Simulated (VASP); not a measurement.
The system is BPO4.

```
P O B
1.0
    -2.16600    2.16600    3.32000
     2.16600   -2.16600    3.32000
     2.16600    2.16600   -3.32000
P O B
1 4 1
Direct
  0.00000 0.00000 0.00000
  0.00700 0.60900 0.87800
  0.87100 0.99300 0.60200
  0.73100 0.12900 0.12200
  0.39100 0.26900 0.39800
  0.75000 0.25000 0.50000
```

```yaml
Program: VASP 6.6.1
Task: relaxation of cell and atoms
Functional: PBE
Potentials_or_basis: VASP PAW PBE potentials, release 54 (P, O, B)
Cutoff: 600 eV
k_mesh: 9 × 9 × 9
Occupations: fermi-dirac, width 0.05 eV
Spin: no spin polarisation
```

At the start: pressure 7.3 GPa; volume 10.38 Å³/atom.

How do energy, volume and symmetry change on relaxing?

Over 21 steps the energy falls by 20.6 meV/atom and the volume is 10.98 Å³/atom (+5.8 %); space group I-4 (No. 82, to 0.05 Å).

The path:
| step | energy change (eV) | largest force (eV/Å) | pressure (GPa) | volume (Å³) |
| --- | --- | --- | --- | --- |
| 1 | 0.0000 | 1.4301 | 7.31 | 62.30 |
| 2 | 0.1578 | 2.5104 | -3.96 | 66.67 |
| 3 | -0.1054 | 0.3420 | 2.10 | 63.89 |
| 4 | -0.1055 | 0.3182 | 2.19 | 63.86 |
| 5 | -0.1012 | 0.5064 | -3.05 | 65.30 |
| 6 | -0.1127 | 0.1804 | -0.19 | 64.49 |
| 7 | -0.1167 | 0.1167 | -0.02 | 64.61 |
| 8 | -0.1191 | 0.0724 | 0.23 | 64.81 |
| 9 | -0.1202 | 0.0695 | 0.21 | 64.99 |
| 10 | -0.1212 | 0.1789 | 0.17 | 65.39 |
| 11 | -0.1216 | 0.1611 | 0.11 | 65.45 |
| 12 | -0.1223 | 0.1107 | -0.03 | 65.60 |
| 13 | -0.1230 | 0.0235 | -0.32 | 65.92 |
| 14 | -0.1230 | 0.0230 | -0.34 | 65.93 |
| 15 | -0.1231 | 0.0162 | -0.24 | 65.92 |
| 16 | -0.1232 | 0.0155 | 0.06 | 65.86 |
| 17 | -0.1232 | 0.0130 | 0.06 | 65.87 |
| 18 | -0.1233 | 0.0100 | 0.05 | 65.88 |
| 19 | -0.1233 | 0.0214 | 0.05 | 65.89 |
| 20 | -0.1233 | 0.0255 | -0.08 | 65.92 |
| 21 | -0.1233 | 0.0053 | 0.00 | 65.90 |

Final structure:
```
P O B
1.0
    -2.21659    2.21659    3.35340
     2.21659   -2.21659    3.35340
     2.21659    2.21659   -3.35340
P O B
1 4 1
Cartesian
  0.0000 0.0000 0.0000
  3.2869 0.5844 -0.8505
  1.6321 1.0703 4.2039
  -1.0703 1.6321 2.5029
  0.5844 1.1463 0.8505
  0.0000 2.2166 1.6767
```

The PBE cell relaxation behind this (6 atoms in its input) took 14 min (wall time) on one MPI rank of AMD EPYC 9R45 (Zen 5). Command: `mpirun -np 1 vasp_std > vasp.out`. The host was shared with other jobs, which can slow a run.
